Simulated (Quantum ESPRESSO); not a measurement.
NiO2 in Quantum ESPRESSO: the effect of functional

The system is NiO2.

```
Ni O
1.0
     2.43770   -1.40705    0.00000
     2.43770    1.40705    0.00000
    -1.60732    0.00000    4.52531
Ni O
1 2
Direct
  0.00000 0.00000 0.00000
  0.73800 0.73800 0.23100
  0.26200 0.26200 0.76900
```

Alike in all runs:

```yaml
Program: Quantum ESPRESSO 7.5
Task: single point
Potentials_or_basis: PseudoDojo 0.4 SR PBEsol stringent
Cutoff: 1415 eV
Density_cutoff: 5660 eV
k_mesh: 8 × 8 × 4
Occupations: gaussian, width 0.05 eV
Spin: collinear spin, ferromagnetic start
Starting_moments: "[4.0, 0.0, 0.0] μB"
Hubbard_terms: Ni d U = 5 eV
```

| functional | gap on the mesh (eV) | pressure (GPa) | largest force (eV/Å) |
| --- | --- | --- | --- |
| PBE | ? | ? | ? |
| revPBE | 0.51 | -4.4 | 1.45 |
| RPBE | 0.47 | -3.1 | 1.39 |
| PW91 | 0.71 | -9.5 | 1.64 |

What does the run with functional PBE give?

gap on the mesh 0.61 eV; pressure -8.7 GPa; largest force 1.59 eV/Å.

Caveats: the potentials were made for another functional, which shifts forces and pressure; the moment fell far below its start of 4 μB, so a state of higher moment may lie lower in energy.

A k mesh can miss the band edges.

Wall times with 3 atoms in the input: PBE+U single point, 3.1 min; RPBE+U single point, 3.2 min; PW91+U single point, 3.4 min; revPBE+U single point, 4 min. They ran on 2 MPI ranks of Arm Neoverse V1. Launch command: `OMP_NUM_THREADS=1 mpirun -n 2 pw.x -nk 2 -in pw.in > pw.out`. Each time covers all that its run computed. The hosts were shared with other jobs, which can slow a run.
